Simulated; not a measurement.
# Step by step: VMo, atom 1 slides by one cell vector a

The calculation used DFT, PBE, all-electron LAPW, scalar-relativistic.

Command: `dft run input.yaml --threads 4 --pin off --max-ram 4096MiB --backend cpu --events-out ev --progress --plain --runs-dir out` The run took about 2000 s on 4 threads of a shared machine.

```yaml
crystal:
  lattice:
    - [1.53727779, -2.2240280561, 0.0]
    - [1.53727779, 2.2240280561, 0.0]
    - [0.0, 0.0, 4.2290126323]
  atoms:
    - { symbol: V, position: [0.5, 0.5, 0.5] }
    - { symbol: Mo, position: [0.0, 0.0, 0.0] }
kpoints:
  mp_grid: { grid: [9, 9, 5] }
scf:
  occupations: { method: fermi_dirac, width: 0.05 }
hamiltonian:
  xc: pbe
  pseudopotentials: { kind: all_electron, lapw: { basis_error: 0.001 } }
output:
  forces: true
neb:
  images: 3
  f_tol: 0.05
  max_iterations: 40
  relax_end_points: true
  final_atoms:
    - { symbol: V, position: [1.5, 0.5, 0.5] }
    - { symbol: Mo, position: [0.0, 0.0, 0.0] }
```

Spin polarisation is left out, and whether a magnetic state lies lower isn't shown here.

Structure from Materials Project entry mp-1216323 (possibly hypothetical).

Energies of the images in meV per cell, from the first image of the last iteration (-136010.1070 eV):

```csv
iteration,image 0,image 1,image 2,image 3,image 4
0,0,843,776,843,0
1,0,917,787,775,0
2,0,911,778,812,0
```

Give the energy profile of the last iteration and its highest point.

0, 894, 785, 781, 0 meV; the highest image, number 1, lies 894 meV over the first. All periodic images of the moving atoms move together, so this isn't the barrier of a lone defect. With so few images, further maxima between them can be missed.

What are the positions (Å) and forces (eV/Å) of that image?


```
V     1.9136   -0.6669    2.1145     0.000   0.003   0.000
Mo    0.0080    0.1109    0.0000     0.000  -0.003   0.000
```
